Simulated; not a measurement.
## ZrRh: electron density at the nuclei under pressure

```
Zr Rh
1.0
     3.29500    0.00000    0.00000
     0.00000    3.29500    0.00000
     0.00000    0.00000    3.29500
Zr Rh
1 1
Direct
  0.50000 0.50000 0.50000
  0.00000 0.00000 0.00000
```

Atoms are numbered in the order listed.

The cell is COD entry 1523579, as deposited and not checked against the literature; nothing was relaxed.

Spin polarisation is left out, and whether a magnetic state lies lower isn't shown here.

All numbers below come from DFT, PBE, all-electron PAW with datasets made for the crystal, scalar-relativistic.

Settings: a Γ-centred 11×11×11 k mesh, Fermi–Dirac smearing of 0.05 eV, cutoff 260 eV (chosen by the program for this cell), no spin polarisation.

The contact density is the mean electron density over the nuclear volume; its changes follow the s electrons' response to bonding and compression. Changes below are taken from the unscaled cell, where it is 490603 e/Å³ at Zr1, 789931 e/Å³ at Rh2.

The datasets are made afresh for each cell, so very small changes are uncertain.

Question: Does compression raise or lower the contact density at Zr1?

Answer: It raises it, by 2.79 e/Å³ over the whole range.

Question: Tabulate the changes with volume.

Answer: 
```
V/V(cell)  P (GPa)  Δρ(0) Zr1 (e/Å³)  Δρ(0) Rh2 (e/Å³)
   0.9500      9.5              1.45              4.53
   1.0000      0.1              0.00              0.00
   1.0500     -7.1             -1.34             -4.32
```

Run times: 3 timed runs behind this (inputs of 2 atoms) took 9.1 to 15 s of wall time each, on one thread (processor not recorded). The program was a development build.
